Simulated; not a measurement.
# Magnetic orders of MnNi

Computed with an electronic-structure code, DFT PBE, scalar-relativistic, plane waves, PAW.

```
CELL_PARAMETERS angstrom
2.61000 0.00000 0.00000
0.00000 2.61000 0.00000
0.00000 0.00000 3.49000
ATOMIC_POSITIONS crystal
Mn 0.00000 0.00000 0.00000
Ni 0.50000 0.50000 0.50000
```

```
plane-wave cutoff                               : 420 eV
Γ-centred k-mesh                                : 16×16×12
occupation rule                                 : Gaussian smearing, 0.1 eV
list of starting moments (μB, in atom order)    : 4 2
check for lower electronic states after the SCF : off
```

Each order was relaxed in cell and atoms. A propagation vector, in units of the reciprocal vectors, doubles the cell, which takes an equally dense mesh. Site moments are spin moments in atom-centred spheres that scale with the neighbour distance. The states are those that the runs reached from these starts; a lower one can exist.

Question: Starts tried: no spin; ferromagnetic; antiferromagnetic, doubled cell, propagation vector (0, 1/2, 0). Which state comes out lowest, and what are the moments?

Answer: The lowest state is antiferromagnetic, reached from the start “antiferromagnetic, doubled cell, propagation vector (0, 1/2, 0)”, with site moments (μB) Mn +3.20, Mn -3.20.

| start | ends | energy above lowest (meV/atom) | site moments (μB) | gap on mesh (eV) | volume (Å³/atom) |
| --- | --- | --- | --- | --- | --- |
| no spin | non-magnetic | 138 | none over 0.05 | metal | 10.70 |
| ferromagnetic | ferromagnetic | 14.9 | Mn +3.46, Ni +0.83 | metal | 12.43 |
| antiferromagnetic, doubled cell, propagation vector (0, 1/2, 0) | antiferromagnetic | 0.00 | Mn +3.20, Mn -3.20 | metal | 11.99 |

Timing: 3 timed runs behind this (PBE cell relaxation; inputs of 2 to 4 atoms) took 48 s to 5.9 min of wall time each, on 2 threads (processor not recorded). The program was a development build.
